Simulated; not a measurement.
**LaAgSO: the band gap up the ladder of functionals**

One table from this session's results is given with a row withheld; the runs are named, their logs left out.

The runs shown are made with an electronic-structure code. PAW datasets, plane waves. The values are computed, spin-unpolarised, and not measurements.

### The structure to begin with

The cell was relaxed beforehand with r2SCAN.

It is tetragonal, P4/nmm (No. 129); conventional cell a = 4.068 Å, c = 9.100 Å, 18.83 Å³ an atom. Around La lie 4 O at 2.38 Å; around Ag lie 4 S at 2.68 Å and 4 Ag at 2.88 Å; around S lie 4 Ag at 2.68 Å; around O lie 4 La at 2.38 Å.

Structure file:

```cif
data_structure
_symmetry_space_group_name_H-M 'P4/nmm:1'
_symmetry_Int_Tables_number 129
_cell_length_a 4.0684
_cell_length_b 4.0684
_cell_length_c 9.1004
_cell_angle_alpha 90.000
_cell_angle_beta 90.000
_cell_angle_gamma 90.000
_cell_volume 150.63
loop_
_atom_site_label
_atom_site_type_symbol
_atom_site_symmetry_multiplicity
_atom_site_Wyckoff_symbol
_atom_site_fract_x
_atom_site_fract_y
_atom_site_fract_z
_atom_site_occupancy
La1 La 2 c 0.50000 0.00000 0.13536 1
Ag1 Ag 2 b 0.00000 0.00000 0.50000 1
S1 S 2 c 0.50000 0.00000 0.69196 1
O1 O 2 a 0.00000 0.00000 0.00000 1
```

Set-up of the first run:

input.yaml reads:

```yaml
crystal:
  lattice:
    - [4.0683762263, 0.0, 0.0]
    - [0.0, 4.0683762263, 0.0]
    - [0.0, 0.0, 9.1004060817]
  atoms:
    - { symbol: La, position: [0.5, 0.0, 0.1353623171] }
    - { symbol: La, position: [0.0, 0.5, 0.8646376829] }
    - { symbol: Ag, position: [0.0, 0.0, 0.5] }
    - { symbol: Ag, position: [0.5, 0.5, 0.5] }
    - { symbol: S, position: [0.5, 0.0, 0.6919606806] }
    - { symbol: S, position: [0.0, 0.5, 0.3080393194] }
    - { symbol: O, position: [0.0, 0.0, 0.0] }
    - { symbol: O, position: [0.5, 0.5, 0.0] }
kpoints:
  mp_grid: { grid: [6, 6, 4] }
  band_path:
    path:
      - [[0.0, 0.0, 0.0], [-1.617844557768e-52, 0.5, 0.0], [0.5, 0.5, 0.0], [0.0, 0.0, 0.0], [0.0, 0.0, 0.5], [-1.617844557768e-52, 0.5, 0.5], [0.5, 0.5, 0.5], [0.0, 0.0, 0.5]]
      - [[-1.617844557768e-52, 0.5, 0.0], [-1.617844557768e-52, 0.5, 0.5]]
      - [[0.5, 0.5, 0.0], [0.5, 0.5, 0.5]]
    npoints: 10
hamiltonian:
  xc: pbe
scf:
  occupations: { method: fermi_dirac, width: 0.02 }
  n_extra_bands: 6
output:
  forces: true
  stress: true
  eigenvalues: true
```

Started as:

```bash
$ dft run input.yaml --threads 2 --pin off --max-ram 20275MiB --backend cpu --events-out ev --progress --plain --runs-dir out
```

Among the steps run: Band structure with PBE; r2SCAN; HSE06 at the same geometry; PBE+SOC; Single point with PBE0.

One table of the session follows, with a row left open; its other results are not shown here.

| level | gap (eV) |
| --- | --- |
| PBE | 1.35 |
| r2SCAN | 1.77 |
| HSE06 | 2.38 |
| PBE+SOC | 1.33 |
| PBE0 | ? |

Q: Estimate the row for PBE0 from the others.

The run gave: gap (eV): 3.08. In the column «gap (eV)» it is the highest.

Meshes: PBE 6×6×4, r2SCAN 6×6×4, HSE06 4×4×2, PBE+SOC 6×6×4, PBE0 4×4×2

What this shows: The gap runs from 1.33 eV (PBE+SOC) to 3.08 eV (PBE0). PBE reaches 57 % of the HSE06 value, and r2SCAN 75 %. PBE0 lies 0.70 eV above HSE06, which differs from it by screening the long-range exchange.

Caveats from the session: Warnings in the runs' records: stress scf threshold loose, stress exchange threshold loose.

Timing: 5 timed runs behind this (inputs of 8 atoms) took 11 s to 1.8 min of wall time each (median 23 s), on 2 threads of AMD EPYC 7R13 (Zen 3), plus one NVIDIA H100 GPU for 3 of the runs. Of these: PBE band structure, 11 s on 2 threads; r2SCAN single point, 14 s on 2 threads; HSE06 single point, 98 s on one NVIDIA H100 GPU, with 2 threads; PBE0 single point, 1.8 min on one NVIDIA H100 GPU, with 2 threads. This isn't a like-for-like benchmark. The hosts were shared, and the program was a development build.
